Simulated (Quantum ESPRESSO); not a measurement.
The system is TiPbO3.

```
Pb Ti O
1.0
     3.87955    0.00000    0.00000
     0.00000    3.87955    0.00000
     0.00000    0.00000    4.28589
Pb Ti O
1 1 3
Direct
  0.00000 0.00000 0.12359
  0.50000 0.50000 0.58251
  0.50000 0.50000 0.99578
  0.50000 0.00000 0.49416
  0.00000 0.50000 0.49416
```

The cell is a database's computed one.

```yaml
Program: Quantum ESPRESSO 7.5
Task: phonons
Functional: WC
Potentials_or_basis: PseudoDojo 0.4.1 SR PBE standard
Cutoff: 1143 eV
Density_cutoff: 4572 eV
k_mesh: 4 × 4 × 4, shifted
Occupations: fermi-dirac, width 0.05 eV
Spin: no spin polarisation
Mixing_beta: 0.5
Most_SCF_iterations: 120
SCF_threshold: 1e-09 Ry
```

The atoms were relaxed first, and the response was taken there.

The first run showed a gap, so the response started from a second, tighter run with fixed occupations.

Task: Where do the zone-centre optical modes lie?

Result: E at 94 cm⁻¹ (IR and Raman); A1 at 154 cm⁻¹ (IR and Raman); E at 210 cm⁻¹ (IR and Raman); E at 271 cm⁻¹ (IR and Raman); B1 at 272 cm⁻¹ (Raman); A1 at 366 cm⁻¹ (IR and Raman); E at 487 cm⁻¹ (IR and Raman); A1 at 674 cm⁻¹ (IR and Raman). Polar modes are given without the macroscopic field (transverse values).

Optical modes at Γ, degenerate ones joined, polar ones without the macroscopic field:
| cm⁻¹ | components | symmetry | active in | IR intensity, summed ((D/Å)²/amu) |
| --- | --- | --- | --- | --- |
| 94 | 2 | E | IR and Raman | 19.13 |
| 154 | 1 | A1 | IR and Raman | 6.44 |
| 210 | 2 | E | IR and Raman | 92.77 |
| 271 | 2 | E | IR and Raman | 1.28 |
| 272 | 1 | B1 | Raman | 0.00 |
| 366 | 1 | A1 | IR and Raman | 17.09 |
| 487 | 2 | E | IR and Raman | 26.96 |
| 674 | 1 | A1 | IR and Raman | 27.77 |

Timing: the WC phonon run behind this took 16 min on one thread of Arm Neoverse V2. The host was shared, so the time is rough.
